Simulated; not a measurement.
## GaAs: the gap against volume

GaAs, P6_3mc, a = 3.993 Å, c = 6.588 Å. This isn't the usual stable structure of the compound. The program: r2SCAN, PAW, 500 eV, Γ-centred 12×12×4 mesh on 4 atoms, Gaussian smearing 0.02 eV; no spin polarisation. Shape and atoms are relaxed at each volume; x = ln(V/V0) with V0 = 22.747 Å³/atom. The gap is read at the mesh points alone.

| x | gap y (eV) |
| --- | --- |
| -0.0619 | 1.263 |
| -0.0305 | 1.173 |
| 0.0000 | 0.964 |
| 0.0296 | ? |
| 0.0583 | 0.517 |

Fit a straight line to the other rows, give the volume deformation potential of the gap and its pressure coefficient, and predict the missing gap. B0 = 72.0 GPa.

Means x = -0.008525, y = 0.97925; Σ(Δx)² = 0.007870, ΣΔxΔy = -0.05042; the slope is their ratio. y = 0.9246 − 6.407 x. The slope is the deformation potential a = dE_g/d ln V = -6.41 eV, and dE_g/dP = −a/B0 = 89.0 meV/GPa. At x = 0.0296 the fit asked for gives 0.735 eV. The run gave 0.728 eV, so the fit is 0.007 eV too high, within the rms miss on the fitted rows (0.047 eV): the form describes this series only roughly.

Spin-orbit coupling is left out; it would lift a valence top of As p states by 0.1 to 0.15 eV. Semilocal functionals give gaps under the measured ones; changes of the gap mostly carry over better.

Wall-clock times with 4 atoms in the input, where recorded: r2SCAN fixed-volume relaxation (7 runs), 37 to 98 s each; r2SCAN cell relaxation, 97 s. They ran on one thread of Intel Xeon Platinum 8259CL (Skylake/Cascade Lake) or Intel Xeon Platinum 8581C (Emerald Rapids). Each time covers all that its run computed. The hosts were shared, so the times are rough. The program was a development build.
